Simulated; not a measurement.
The following input was run with an electronic-structure code.

```yaml
crystal:
  lattice:
    - [3.706, 0.0, 0.0]
    - [0.0, 3.706, 0.0]
    - [0.0, 0.0, 8.271]
  atoms:
    - { symbol: Zr, position: [0.0, 0.5, 0.263] }
    - { symbol: Zr, position: [0.5, 0.0, 0.737] }
    - { symbol: Ge, position: [0.0, 0.0, 0.0] }
    - { symbol: Ge, position: [0.5, 0.5, 0.0] }
    - { symbol: Se, position: [0.0, 0.5, 0.62] }
    - { symbol: Se, position: [0.5, 0.0, 0.38] }
basis:
  ecutwfc: 420
kpoints:
  mp_grid: { grid: [10, 10, 4] }
hamiltonian:
  xc: pbe
scf:
  occupations: { method: gaussian, width: 0.1 }
output:
  forces: true
  stress: true
  eigenvalues: true
  write_density: true
  write_potential: true
  elf: true
  volumetric_format: npy
relax:
  adjacent_minimum: "off"
  f_tol: 0.005
  max_steps: 80
  cell: { stress_tol: 0.05 }
```

Launched with
```bash
dft run input.yaml --threads 1 --pin off --max-ram 2560MiB --backend cpu --events-out ev --progress --plain --runs-dir out
```

Computed with DFT PBE, scalar-relativistic, plane waves, PAW.

From the run's log, abridged (iterations and final results):

```
SCF iter   1: F=—  HF=-27902.062953 eV  |F-HF|=—  |Δ(HF+E_count)|=         —  Δρ=4.03e-3  dr2=3.54e-2  ethr=1.77e-3  ⟨swp⟩=6.3  Hψ=12193  notcnv=0
SCF iter   2: F=—  HF=-27902.063530 eV  |F-HF|=—  |Δ(HF+E_count)|=   5.77e-4  Δρ=2.19e-3  dr2=1.23e-2  ethr=4.22e-5  ⟨swp⟩=1.0  Hψ=3717  notcnv=0
SCF iter   3: F=—  HF=-27902.064706 eV  |F-HF|=—  |Δ(HF+E_count)|=   1.18e-3  Δρ=5.50e-4  dr2=2.01e-3  ethr=1.47e-5  ⟨swp⟩=2.0  Hψ=3442  notcnv=0
SCF iter   4: F=—  HF=-27902.064539 eV  |F-HF|=—  |Δ(HF+E_count)|=   1.67e-4  Δρ=2.74e-4  dr2=3.20e-4  ethr=2.39e-6  ⟨swp⟩=2.0  Hψ=4596  notcnv=0
SCF iter   5: F=—  HF=-27902.064431 eV  |F-HF|=—  |Δ(HF+E_count)|=   1.08e-4  Δρ=1.84e-4  dr2=7.95e-5  ethr=3.81e-7  ⟨swp⟩=2.0  Hψ=4563  notcnv=0
SCF iter   6: F=—  HF=-27902.064447 eV  |F-HF|=—  |Δ(HF+E_count)|=   1.56e-5  Δρ=3.94e-5  dr2=2.11e-6  ethr=9.46e-8  ⟨swp⟩=2.0  Hψ=3733  notcnv=0
SCF iter   7: F=—  HF=-27902.064448 eV  |F-HF|=—  |Δ(HF+E_count)|=   9.04e-7  Δρ=1.48e-5  dr2=3.31e-7  ethr=2.51e-9  ⟨swp⟩=2.0  Hψ=5608  notcnv=0
SCF iter   8: F=-27902.064447 eV  HF=-27902.064447 eV  |F-HF|=2.94e-8  |Δ(HF+E_count)|=   5.12e-7  Δρ=8.58e-6  dr2=7.29e-8  ethr=1.19e-10  ⟨swp⟩=12.1  Hψ=25852  notcnv=0
SCF 1 converged in 8 iterations: F = -27902.064447 eV  dr2 = 7.29e-8
relax step   1: F+E_penalty+E_count = -27902.06444730 eV  Δ(F+E_penalty+E_count) = +0.000e0 eV  max|allowed force component| = 4.166e-2 eV/Å  Δτ_max = 0.0000 Å  P = +2.994 GPa  Ω = 113.598 Å³  (8 SCF iters, dr2 threshold 1.00e-7 eV, accepted)
Crystal: 6 atoms, lattice volume = 120.899 Å³
Basis set: ecut = 420 eV, 2365 PW (Γ), exchange–correlation on 50×50×120 points (8 copies of the dense FFT grid, shifted against one another)
Initial density: handed on by an earlier stage of this run
Initial wavefunctions: those handed on with the density
SCF iter   1: F=—  HF=-27902.099320 eV  |F-HF|=—  |Δ(HF+E_count)|=         —  Δρ=7.12e-3  dr2=3.28e-1  ethr=3.89e-4  ⟨swp⟩=1.0  Hψ=15586  notcnv=0
SCF iter   2: F=—  HF=-27902.065570 eV  |F-HF|=—  |Δ(HF+E_count)|=   3.38e-2  Δρ=3.85e-3  dr2=1.57e-1  ethr=3.89e-4  ⟨swp⟩=1.5  Hψ=3307  notcnv=0
SCF iter   3: F=—  HF=-27902.043915 eV  |F-HF|=—  |Δ(HF+E_count)|=   2.17e-2  Δρ=1.57e-3  dr2=2.85e-2  ethr=1.87e-4  ⟨swp⟩=2.4  Hψ=4876  notcnv=0
SCF iter   4: F=—  HF=-27902.038911 eV  |F-HF|=—  |Δ(HF+E_count)|=   5.00e-3  Δρ=1.02e-3  dr2=4.03e-3  ethr=3.39e-5  ⟨swp⟩=2.0  Hψ=5534  notcnv=0
SCF iter   5: F=—  HF=-27902.038201 eV  |F-HF|=—  |Δ(HF+E_count)|=   7.09e-4  Δρ=4.09e-4  dr2=3.94e-4  ethr=4.80e-6  ⟨swp⟩=2.3  Hψ=5292  notcnv=0
SCF iter   6: F=—  HF=-27902.038199 eV  |F-HF|=—  |Δ(HF+E_count)|=   2.69e-6  Δρ=1.03e-4  dr2=2.25e-5  ethr=4.69e-7  ⟨swp⟩=2.0  Hψ=4591  notcnv=0
SCF iter   7: F=—  HF=-27902.038201 eV  |F-HF|=—  |Δ(HF+E_count)|=   2.07e-6  Δρ=3.39e-5  dr2=2.33e-6  ethr=2.68e-8  ⟨swp⟩=2.1  Hψ=4956  notcnv=0
SCF iter   8: F=—  HF=-27902.038201 eV  |F-HF|=—  |Δ(HF+E_count)|=   3.62e-7  Δρ=2.23e-5  dr2=6.45e-7  ethr=7.14e-10  ⟨swp⟩=13.1  Hψ=28648  notcnv=0
SCF iter   9: F=-27902.038201 eV  HF=-27902.038201 eV  |F-HF|=2.19e-8  |Δ(HF+E_count)|=   4.82e-7  Δρ=7.65e-6  dr2=7.32e-8  ethr=7.14e-10  ⟨swp⟩=9.4  Hψ=21994  notcnv=0
SCF 2 converged in 9 iterations: F = -27902.038201 eV  dr2 = 7.32e-8
  Residual-converged pass: ⟨swp⟩=1.0  Hψ=3468  notcnv=0  max |occ|·‖R‖ = 7.1e-9 eV (tolerance 1.0e-8 eV) dr2=7.32e-8  dr2_onsite=2.83e-8  max |Δocc| = 6.2e-11
relax step   2: F+E_penalty+E_count = -27902.03820059 eV  Δ(F+E_penalty+E_count) = +2.625e-2 eV  max|allowed force component| = 3.022e-1 eV/Å  Δτ_max = 0.0160 Å  P = -3.473 GPa  Ω = 120.899 Å³  energy of the carried Pulay correction = -1.197e-3 eV  (9 SCF iters, dr2 threshold 6.00e-7 eV, rejected (line search))
Crystal: 6 atoms, lattice volume = 117.029 Å³
Basis set: ecut = 420 eV, 2301 PW (Γ), exchange–correlation on 50×50×120 points (8 copies of the dense FFT grid, shifted against one another)
SCF iter   1: F=—  HF=-27902.112121 eV  |F-HF|=—  |Δ(HF+E_count)|=         —  Δρ=3.83e-3  dr2=1.06e-1  ethr=1.26e-4  ⟨swp⟩=1.0  Hψ=15917  notcnv=0
SCF iter   2: F=—  HF=-27902.102176 eV  |F-HF|=—  |Δ(HF+E_count)|=   9.95e-3  Δρ=2.10e-3  dr2=5.09e-2  ethr=1.26e-4  ⟨swp⟩=1.0  Hψ=3216  notcnv=0
SCF iter   3: F=—  HF=-27902.095159 eV  |F-HF|=—  |Δ(HF+E_count)|=   7.02e-3  Δρ=8.84e-4  dr2=8.76e-3  ethr=6.06e-5  ⟨swp⟩=1.8  Hψ=3348  notcnv=0
SCF iter   4: F=—  HF=-27902.093516 eV  |F-HF|=—  |Δ(HF+E_count)|=   1.64e-3  Δρ=5.49e-4  dr2=9.81e-4  ethr=1.04e-5  ⟨swp⟩=2.0  Hψ=5727  notcnv=0
SCF iter   5: F=—  HF=-27902.093325 eV  |F-HF|=—  |Δ(HF+E_count)|=   1.92e-4  Δρ=2.43e-4  dr2=1.11e-4  ethr=1.17e-6  ⟨swp⟩=2.0  Hψ=5731  notcnv=0
SCF iter   6: F=—  HF=-27902.093321 eV  |F-HF|=—  |Δ(HF+E_count)|=   3.51e-6  Δρ=5.98e-5  dr2=6.75e-6  ethr=1.33e-7  ⟨swp⟩=2.0  Hψ=4071  notcnv=0
SCF iter   7: F=—  HF=-27902.093350 eV  |F-HF|=—  |Δ(HF+E_count)|=   2.88e-5  Δρ=3.27e-5  dr2=1.50e-6  ethr=8.04e-9  ⟨swp⟩=2.0  Hψ=5738  notcnv=0
SCF iter   8: F=—  HF=-27902.093349 eV  |F-HF|=—  |Δ(HF+E_count)|=   9.92e-7  Δρ=1.14e-5  dr2=2.10e-7  ethr=1.79e-9  ⟨swp⟩=2.0  Hψ=4728  notcnv=0
SCF iter   9: F=—  HF=-27902.093349 eV  |F-HF|=—  |Δ(HF+E_count)|=   1.70e-8  Δρ=3.35e-6  dr2=1.67e-8  ethr=2.50e-10  ⟨swp⟩=2.0  Hψ=5736  notcnv=0
SCF iter  10: F=—  HF=-27902.093349 eV  |F-HF|=—  |Δ(HF+E_count)|=   1.14e-9  Δρ=6.81e-7  dr2=7.12e-10  ethr=1.98e-11  ⟨swp⟩=2.0  Hψ=4098  notcnv=0
SCF iter  11: F=-27902.093349 eV  HF=-27902.093349 eV  |F-HF|=1.46e-11  |Δ(HF+E_count)|=  8.73e-11  Δρ=1.96e-7  dr2=5.28e-11  ethr=1.00e-12  ⟨swp⟩=4.0  Hψ=17092  notcnv=0
SCF 3 converged in 11 iterations: F = -27902.093349 eV  dr2 = 5.28e-11
relax step   3: F+E_penalty+E_count = -27902.09334903 eV  Δ(F+E_penalty+E_count) = -2.890e-2 eV  max|allowed force component| = 2.925e-2 eV/Å  Δτ_max = 0.0166 Å  P = -0.235 GPa  Ω = 117.029 Å³  energy of the carried Pulay correction = -5.722e-4 eV  (11 SCF iters, accepted)
Crystal: 6 atoms, lattice volume = 116.791 Å³
SCF iter   1: F=—  HF=-27902.094047 eV  |F-HF|=—  |Δ(HF+E_count)|=         —  Δρ=7.75e-4  dr2=2.56e-3  ethr=3.07e-6  ⟨swp⟩=1.0  Hψ=10428  notcnv=0
SCF iter   2: F=—  HF=-27902.093762 eV  |F-HF|=—  |Δ(HF+E_count)|=   2.85e-4  Δρ=4.24e-4  dr2=1.18e-3  ethr=3.04e-6  ⟨swp⟩=1.0  Hψ=3213  notcnv=0
SCF iter   3: F=—  HF=-27902.093582 eV  |F-HF|=—  |Δ(HF+E_count)|=   1.80e-4  Δρ=1.40e-4  dr2=1.16e-4  ethr=1.41e-6  ⟨swp⟩=2.0  Hψ=3815  notcnv=0
SCF iter   4: F=—  HF=-27902.093591 eV  |F-HF|=—  |Δ(HF+E_count)|=   9.10e-6  Δρ=8.37e-5  dr2=1.88e-5  ethr=1.39e-7  ⟨swp⟩=2.0  Hψ=4711  notcnv=0
SCF iter   5: F=—  HF=-27902.093583 eV  |F-HF|=—  |Δ(HF+E_count)|=   8.30e-6  Δρ=2.93e-5  dr2=3.26e-6  ethr=2.24e-8  ⟨swp⟩=2.0  Hψ=4640  notcnv=0
SCF iter   6: F=—  HF=-27902.093583 eV  |F-HF|=—  |Δ(HF+E_count)|=   6.76e-8  Δρ=1.39e-5  dr2=2.66e-7  ethr=3.88e-9  ⟨swp⟩=2.0  Hψ=4736  notcnv=0
SCF iter   7: F=-27902.093583 eV  HF=-27902.093583 eV  |F-HF|=4.30e-8  |Δ(HF+E_count)|=   5.86e-8  Δρ=3.31e-6  dr2=1.70e-8  ethr=2.05e-10  ⟨swp⟩=8.3  Hψ=20434  notcnv=0
SCF 4 converged in 7 iterations: F = -27902.093583 eV  dr2 = 1.70e-8
relax step   4: F+E_penalty+E_count = -27902.09358324 eV  Δ(F+E_penalty+E_count) = -2.342e-4 eV  max|allowed force component| = 2.994e-2 eV/Å  Δτ_max = 0.0072 Å  P = -0.048 GPa  Ω = 116.791 Å³  energy of the carried Pulay correction = -5.329e-4 eV  (7 SCF iters, dr2 threshold 1.72e-7 eV, accepted)
Crystal: 6 atoms, lattice volume = 116.756 Å³
SCF iter   1: F=—  HF=-27902.093779 eV  |F-HF|=—  |Δ(HF+E_count)|=         —  Δρ=2.93e-4  dr2=3.97e-4  ethr=4.74e-7  ⟨swp⟩=1.2  Hψ=10415  notcnv=0
SCF iter   2: F=—  HF=-27902.093741 eV  |F-HF|=—  |Δ(HF+E_count)|=   3.83e-5  Δρ=1.64e-4  dr2=1.83e-4  ethr=4.73e-7  ⟨swp⟩=1.0  Hψ=3214  notcnv=0
SCF iter   3: F=—  HF=-27902.093714 eV  |F-HF|=—  |Δ(HF+E_count)|=   2.68e-5  Δρ=5.20e-5  dr2=1.63e-5  ethr=2.17e-7  ⟨swp⟩=2.0  Hψ=3814  notcnv=0
SCF iter   4: F=—  HF=-27902.093736 eV  |F-HF|=—  |Δ(HF+E_count)|=   2.12e-5  Δρ=3.30e-5  dr2=3.45e-6  ethr=1.94e-8  ⟨swp⟩=2.0  Hψ=5682  notcnv=0
SCF iter   5: F=—  HF=-27902.093735 eV  |F-HF|=—  |Δ(HF+E_count)|=   9.80e-7  Δρ=1.04e-5  dr2=3.59e-7  ethr=4.11e-9  ⟨swp⟩=2.0  Hψ=4719  notcnv=0
SCF iter   6: F=-27902.093735 eV  HF=-27902.093735 eV  |F-HF|=1.44e-8  |Δ(HF+E_count)|=   2.64e-8  Δρ=4.37e-6  dr2=2.80e-8  ethr=6.67e-11  ⟨swp⟩=6.0  Hψ=19681  notcnv=0
SCF 5 converged in 6 iterations: F = -27902.093735 eV  dr2 = 2.80e-8
relax step   5: F+E_penalty+E_count = -27902.09373456 eV  Δ(F+E_penalty+E_count) = -1.513e-4 eV  max|allowed force component| = 1.529e-3 eV/Å  Δτ_max = 0.0027 Å  P = -0.011 GPa  Ω = 116.756 Å³  energy of the carried Pulay correction = -5.273e-4 eV  (6 SCF iters, dr2 threshold 5.60e-8 eV, accepted)
Initial wavefunctions: pseudopotential atomic-orbital guess (no wavefunctions were taken with the density)
SCF iter   1: F=—  HF=-27902.089776 eV  |F-HF|=—  |Δ(HF+E_count)|=         —  Δρ=8.15e-4  dr2=1.64e-5  ethr=2.69e-8  ⟨swp⟩=3.0  Hψ=20383  notcnv=0
SCF iter   2: F=—  HF=-27902.093113 eV  |F-HF|=—  |Δ(HF+E_count)|=   3.34e-3  Δρ=4.14e-4  dr2=4.20e-6  ethr=1.95e-8  ⟨swp⟩=2.0  Hψ=3683  notcnv=0
SCF iter   3: F=—  HF=-27902.094264 eV  |F-HF|=—  |Δ(HF+E_count)|=   1.15e-3  Δρ=5.95e-6  dr2=1.81e-8  ethr=5.00e-9  ⟨swp⟩=2.0  Hψ=3625  notcnv=0
SCF iter   4: F=—  HF=-27902.094264 eV  |F-HF|=—  |Δ(HF+E_count)|=   1.56e-7  Δρ=1.98e-6  dr2=6.28e-9  ethr=2.16e-11  ⟨swp⟩=2.0  Hψ=5739  notcnv=0
SCF iter   5: F=—  HF=-27902.094264 eV  |F-HF|=—  |Δ(HF+E_count)|=  4.11e-10  Δρ=1.03e-6  dr2=3.38e-9  ethr=7.48e-12  ⟨swp⟩=2.0  Hψ=3843  notcnv=0
SCF iter   6: F=—  HF=-27902.094264 eV  |F-HF|=—  |Δ(HF+E_count)|=  2.36e-10  Δρ=3.26e-7  dr2=7.04e-10  ethr=4.03e-12  ⟨swp⟩=2.8  Hψ=5933  notcnv=0
SCF iter   7: F=—  HF=-27902.094264 eV  |F-HF|=—  |Δ(HF+E_count)|=  9.46e-11  Δρ=2.05e-7  dr2=1.39e-10  ethr=1.00e-12  ⟨swp⟩=2.0  Hψ=5635  notcnv=0
SCF iter   8: F=-27902.094264 eV  HF=-27902.094264 eV  |F-HF|=3.64e-12  |Δ(HF+E_count)|=  7.28e-12  Δρ=4.01e-8  dr2=3.17e-12  ethr=1.00e-12  ⟨swp⟩=5.0  Hψ=12462  notcnv=0
SCF 6 converged in 8 iterations: F = -27902.094264 eV  dr2 = 3.17e-12
SCF converged after 8 iterations
Free energy (F): -27902.094264 eV
Harris-Foulkes:  -27902.094264 eV  (|F-HF|=3.64e-12)
Internal energy: -27902.087957 eV  (E = F + TS)
E sigma→0 (E₀):  -27902.091110 eV
Entropy (-TS):   -0.006307 eV (-1.051 meV/atom)
Fermi energy:    13.691537 eV
--- Per-component energies (eV) ---
  E_band       = -998.322813
  E_kinetic    = 1129.514588
  E_local      = -9765.244742  (includes V_loc(G=0)·N_el)
  E_nonlocal   = -196.412009
  E_hartree    = 4447.230515
  E_xc         = -687.100305
  E_vxc        = -713.389961  (∫ρ·V_xc dr)
  E_paw        = -13769.570124  (= ΣΔE_a)
  E_vpaw       = -347.251123  (= ΣTr[D̂ρ^β])
  E_aug_tail   = -0.000624  (compensation charges beyond the density's cutoff)
  E_ewald      = -9060.505256
  E_smearing   = -0.006307  (= −TS)
--- Forces (eV/Å), atoms counted from 1 ---
  atom   1  Zr     0.00000000     0.00000000    -0.00159233
  atom   2  Zr     0.00000000     0.00000000     0.00159233
  atom   3  Ge     0.00000000     0.00000000     0.00000000
  atom   4  Ge     0.00000000     0.00000000     0.00000000
  atom   5  Se     0.00000000     0.00000000     0.00129660
  atom   6  Se     0.00000000     0.00000000    -0.00129660
--- Stress (GPa, compression-positive) ---
       -0.017730       0.000000       0.000000
        0.000000      -0.017730       0.000000
        0.000000       0.000000       0.003082
  P = ⅓ Tr σ = -0.0108 GPa (-0.108 kbar)
--- Band table (eV; the first three rows and the last of 63) ---
  k-point 0: bands = ["-36.0965", "-36.0963", "-34.6259", "-34.6242", "-34.6190", "-34.6181", "-34.6066", "-34.6066", "-34.6045", "-34.6045", "-34.6017", "-34.6009", "-14.1501", "-14.1205", "-14.0931", "-14.0931", "-14.0928", "-14.0928", "-11.0852", "-10.9788", "-10.8581", "-10.8378", "-10.8378", "-10.7816", "-10.7506", "-10.7506", "-10.7046", "-10.6849", "-1.1675", "0.2115", "1.6932", "8.3272", "8.7033", "9.6355", "10.0744", "10.0744", "11.0844", "11.0844", "11.5295", "11.8927", "11.8927", "12.7823", "13.3789", "13.9272", "14.7412", "14.8642", "14.9071", "14.9071", "16.2922", "17.3437", "17.3437"]
  k-point 1: bands = ["-36.0965", "-36.0963", "-34.6259", "-34.6242", "-34.6190", "-34.6181", "-34.6066", "-34.6066", "-34.6045", "-34.6045", "-34.6017", "-34.6009", "-14.1466", "-14.1241", "-14.0944", "-14.0944", "-14.0914", "-14.0914", "-11.0853", "-10.9788", "-10.8581", "-10.8378", "-10.8378", "-10.7816", "-10.7506", "-10.7506", "-10.7045", "-10.6849", "-1.1380", "0.1431", "1.7360", "7.8672", "9.5161", "9.6518", "10.0980", "10.0980", "11.0156", "11.0156", "11.4354", "11.9299", "11.9299", "12.0912", "13.5518", "14.1201", "14.7542", "14.8504", "15.0144", "15.0144", "16.1501", "17.1508", "17.1508"]
  k-point 2: bands = ["-36.0965", "-36.0963", "-34.6259", "-34.6242", "-34.6190", "-34.6181", "-34.6066", "-34.6066", "-34.6045", "-34.6045", "-34.6017", "-34.6009", "-14.1411", "-14.1296", "-14.0951", "-14.0951", "-14.0908", "-14.0908", "-11.0852", "-10.9788", "-10.8581", "-10.8378", "-10.8378", "-10.7816", "-10.7506", "-10.7506", "-10.7045", "-10.6849", "-1.1061", "0.0749", "1.7762", "7.6576", "9.6688", "10.1242", "10.1242", "10.6520", "10.8839", "10.9490", "10.9490", "11.3500", "11.9624", "11.9624", "13.7256", "14.4016", "14.7727", "14.8309", "15.1386", "15.1386", "15.8352", "16.9481", "16.9481"]
  k-point 62: bands = ["-36.0833", "-36.0833", "-34.6234", "-34.6234", "-34.6173", "-34.6173", "-34.6070", "-34.6070", "-34.6044", "-34.6044", "-34.6012", "-34.6012", "-14.2096", "-14.2096", "-14.2085", "-14.2085", "-14.1030", "-14.1030", "-10.9638", "-10.9638", "-10.8631", "-10.8631", "-10.8465", "-10.8465", "-10.7430", "-10.7430", "-10.7053", "-10.7053", "0.2080", "0.2080", "5.5785", "5.5785", "7.7782", "7.7782", "7.8019", "7.8019", "10.0561", "10.0561", "10.3325", "10.3325", "11.4710", "11.4710", "14.9196", "14.9196", "16.2201", "16.2201", "16.4181", "16.4181", "16.8316", "16.8316", "18.0816"]
--- Relaxed structure (5 steps of the walk, 4 accepted, 1 SCFs on fresh bases) ---
  F+E_penalty+E_count = -27902.09426389 eV   max|allowed force component| = 1.592e-3 eV/Å   (the final SCF, on the basis selected at the relaxed cell)
  cell:  # Å, volume = 116.7563 Å³
    - [3.73008004, 0.0, 0.0]
    - [0.0, 3.73008004, 0.0]
    - [0.0, 0.0, 8.39158526]
  atoms:
    - { symbol: Zr, position: [0.0, 0.5, 0.26181267] }
    - { symbol: Zr, position: [0.5, 0.0, 0.73818732] }
    - { symbol: Ge, position: [0.0, 0.0, 0.0] }
    - { symbol: Ge, position: [0.5, 0.5, 0.0] }
    - { symbol: Se, position: [0.0, 0.5, 0.62145811] }
    - { symbol: Se, position: [0.5, 0.0, 0.37854188] }
```

The relaxation met its thresholds.

Time: 3.4 min on 1 thread of Arm Neoverse V1, with other jobs on the host, peak memory 0.58 GiB.